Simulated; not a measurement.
Input and command of a plane-wave DFT calculation:

```yaml
crystal:
  lattice:
    - [2.8013857516, -1.4609758603, 0.0]
    - [2.8013857516, 1.4609758603, 0.0]
    - [-1.5062742173, 0.0, 5.7826579553]
  atoms:
    - { symbol: Mn, position: [0.0, 0.0, 0.0] }
    - { symbol: Cu, position: [0.5, 0.5, 0.5] }
    - { symbol: O, position: [0.416, 0.416, 0.143] }
    - { symbol: O, position: [0.584, 0.584, 0.857] }
basis:
  ecutwfc: 420
kpoints:
  mp_grid: { grid: [16, 16, 8] }
hamiltonian:
  xc: pbe
  hubbard:
    sites:
      - { species: Mn, l: d, u_eff: 3.9 }
      - { species: Cu, l: d, u_eff: 4.0 }
scf:
  occupations: { method: gaussian, width: 0.1 }
output:
  forces: true
  stress: true
  eigenvalues: true
  write_density: true
  write_potential: true
  elf: true
  volumetric_format: npy
```

```bash
dft run input.yaml --threads 1 --pin off --max-ram 2560MiB --backend cpu --events-out ev --progress --plain --runs-dir out
```

Processor: AMD EPYC 7B13 (Zen 3), 1 thread, on a host shared with other jobs.

Estimate time, memory and problem size.

About 91 s on 1 thread of AMD EPYC 7B13 (Zen 3), with other jobs on the host, peak memory 1.3 GiB. It solves 28 bands at 554 k points (the mesh reduced by symmetry) with about 923 plane waves, in 26 SCF iterations.
